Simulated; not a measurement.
The system is C.

```
CELL_PARAMETERS angstrom
0.00000 1.78337 1.78337
1.78337 0.00000 1.78337
1.78337 1.78337 0.00000
ATOMIC_POSITIONS crystal
C 0.75000 0.75000 0.75000
C 0.50000 0.50000 0.50000
```

This isn't the form of C at room conditions, which is graphite.

Base run:

```yaml
Program: an electronic-structure code
Functional: PBEsol
Potentials_or_basis: all-electron LAPW, scalar-relativistic
Cutoff: 449 eV (chosen from the basis error)
Basis_error_allowed: 0.001 eV/atom
k_mesh: 13 × 13 × 13
Occupations: fermi-dirac, width 0.05 eV
Spin: no spin polarisation
```

Its results: band gap on the k mesh 4.02 eV, indirect (least direct gap 5.55 eV); pressure -4.8 GPa.

Problem. The run is repeated on the same cell with these changes: functional from PBEsol to r2SCAN. What comes out?

Solution. Band gap on the k mesh 4.36 eV, indirect (least direct gap 5.87 eV); pressure -2.6 GPa.

r2SCAN gives the wider gap, since meta-GGAs in the generalised Kohn-Sham scheme recover part of the derivative discontinuity.

Caveats: an odd mesh through Γ misses points on the zone boundary, where band edges often lie (some runs).

Wall-clock times with 2 atoms in the input: PBEsol single point, 13 s; r2SCAN band structure, 19 s. They ran on one thread of Intel Xeon at 2.5 GHz (Skylake/Cascade Lake). The times give a sense of scale, and aren't a controlled comparison. The hosts were shared, and the program was a development build.
